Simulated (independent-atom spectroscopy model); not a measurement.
Simulated without chemical shifts from Dirac-Slater cross sections, dipole angular factors and TPP-2M paths; analyser transmission is flat. The TPP-2M gap parameter is set to 0, which shortens the paths if the solid is an insulator. At this photon energy non-dipole terms are ignored and TPP-2M is extrapolated. Listed are full shells bound by more than 14 eV, with kinetic energy above 150 eV and area above 1 % of the strongest (a doublet is listed only if both partners pass the cuts on binding and kinetic energy, and then whole if its stronger partner passes 1 %); Auger lines and the 2s levels of N, O and F are left out, and shallow levels are bands in real solids. Conditions: photon energy 9251.7 eV, 60° between source and analyser; density 7.025 g/cm³.

Question: Which composition gives this spectrum?

```csv
binding energy (eV),relative intensity
23.8,3.0
26.9,2.4
92.6,6.5
119.0,3.9
157.0,2.7
159.3,3.8
162.3,2.2
440.1,22.2
464.0,17.3
532.0,3.9
678.8,32.0
805.2,18.4
939.0,15.4
1070.8,7.1
2580.0,85.4
2688.0,65.3
3177.0,100.0
3696.0,51.8
3999.0,36.9
```

In this model the signal per atom, relative to the largest, is 1.00 for the peak at 3177.0, 0.0194 for the peak at 532.0, 0.0706 for the peak at 1070.8.

A. Na₃BiO₄
B. Na₂BiO₃
C. Na₄Bi₂O₅
D. NaBiO₂

Answer: D. Assignments: 23.8 Bi 5d5/2, 26.9 Bi 5d3/2, 92.6 Bi 5p3/2, 119.0 Bi 5p1/2, 157.0 Bi 4f7/2, 159.3 Bi 5s, 162.3 Bi 4f5/2, 440.1 Bi 4d5/2, 464.0 Bi 4d3/2, 532.0 O 1s, 678.8 Bi 4p3/2, 805.2 Bi 4p1/2, 939.0 Bi 4s, 1070.8 Na 1s, 2580.0 Bi 3d5/2, 2688.0 Bi 3d3/2, 3177.0 Bi 3p3/2, 3696.0 Bi 3p1/2, 3999.0 Bi 3s. Intensity over signal per atom gives Bi 100.0/1.00 ≈ 100, O 3.9/0.0194 ≈ 200, Na 7.1/0.0706 ≈ 100, in the ratio 1 : 2 : 1.
